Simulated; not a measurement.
**VO2 under changes of volume**

One of the cells (12.336 Å³/atom); the others are scaled copies at fixed shape and fractional positions:

```
V O
1.0
     2.51207   -1.53360    0.00000
     2.51207    1.53360    0.00000
    -1.55291    0.00000    4.80323
V O
1 2
Direct
  0.00000 0.00000 0.00000
  0.26167 0.26167 0.79892
  0.73833 0.73833 0.20108
```

The cell comes from a database or a generator and needn't be the stable form of this composition.

```yaml
Program: an electronic-structure code
Functional: PBE
Potentials_or_basis: built-in PAW
Cutoff: "420 eV (not typed: the program's choice for these potentials)"
k_mesh: 10 × 10 × 6
Occupations: fermi-dirac, width 0.05 eV
Spin: collinear spin, ferromagnetic start
Starting_moments: "[2.0, 0.0, 0.0] μB"
```

```tsv
volume (Å³/atom)	energy over the lowest point (meV/atom)	pressure (GPa)	largest force (eV/Å)
11.596	2.73	3.9	0.633
11.843	0.00	-0.3	0.383
12.090	?	?	?
12.336	12.07	-7.3	0.510
12.583	25.68	-10.3	0.734
12.830	43.59	-12.9	0.959
13.077	65.39	-15.3	1.172
```

**Question.** What does the run at 12.090 Å³/atom give?

**Answer.** Energy over the lowest point 3.33 meV/atom; pressure -4.0 GPa; largest force 0.341 eV/Å.

Worked out: A Birch-Murnaghan fit of order 3 (a polynomial in V^(-2/3)) to the other rows has its minimum at 11.83 Å³/atom with B0 = V·E''(V) = 190 GPa and B' = 4.4 at fixed shape and positions, which overstates the stiffness. It gives 3.35 meV/atom at 12.090 Å³/atom, against the run's 3.33, and -dE/dV = -4.0 GPa, against -4.0.

Energies are extrapolated to zero smearing.

Caveats: forces of over 1 eV/Å show positions far from the minimum, so gaps and moduli don't describe the material at rest (some runs).

Timing: 7 timed runs behind this (PBE single point; inputs of 3 atoms) took 12 to 27 s of wall time each (median 19 s), on one thread of Intel Xeon at 2.3 GHz. Launch command: `dft run input.yaml --threads 1 --pin off --max-ram 3584MiB --backend cpu --events-out ev --progress --plain --runs-dir out`. The hosts were shared, so the times are rough. The program was a development build.
